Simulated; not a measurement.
TlSbTe2, DFT, PBEsol, all-electron LAPW, scalar-relativistic, run on 1 thread of AMD EPYC 7R43 64-Core Processor (Zen 3) on a shared host.

The cell is COD entry 2310909, as deposited and not checked against the literature; nothing was relaxed. The listed cell was then made from it by scaling, straining or moving an atom.

Command: `dft run input.yaml --threads 1 --pin off --max-ram 4096MiB --backend cpu --events-out ev --progress --plain --runs-dir out`

```yaml
crystal:
  lattice:
    - [2.167333754, 1.2513107263, 7.6091016291]
    - [-2.167333754, 1.2513107263, 7.6091016291]
    - [0.0, -2.5026214526, 7.6091016291]
  atoms:
    - { symbol: Tl, position: [0.0, 0.0, 0.0] }
    - { symbol: Sb, position: [0.5, 0.5, 0.5] }
    - { symbol: Te, position: [0.243, 0.243, 0.243] }
    - { symbol: Te, position: [0.757, 0.757, 0.757] }
kpoints:
  mp_grid: { grid: [9, 9, 9] }
  band_path:
    path:
      - [0.0, 0.0, 0.0]
      - [0.5, 0.5, 0.5]
      - [0.8153043056, 0.1846956944, 0.5]
      - [0.5, -0.1846956944, 0.1846956944]
      - [0.5, 0.0, 0.0]
      - [0.0, 0.0, 0.0]
      - [0.3423478472, -0.3423478472, 0.0]
      - [0.6576521528, 0.0, 0.3423478472]
      - [0.5, 0.0, 0.5]
    npoints: 5
scf:
  occupations: { method: fermi_dirac, width: 0.05 }
hamiltonian:
  xc: pbesol
  pseudopotentials: { kind: all_electron, lapw: { basis_error: 0.001 } }
output:
  forces: true
  stress: true
  eigenvalues: true
```

How large is the problem that the program sets up?

85 irreducible k-points, 791 plane waves at Γ, 64 bands.

About how long does it take, and how much memory does it use?

97 s of wall time for 9 SCF iterations, with a peak of 1 GiB. Times on shared machines scatter by tens of per cent.
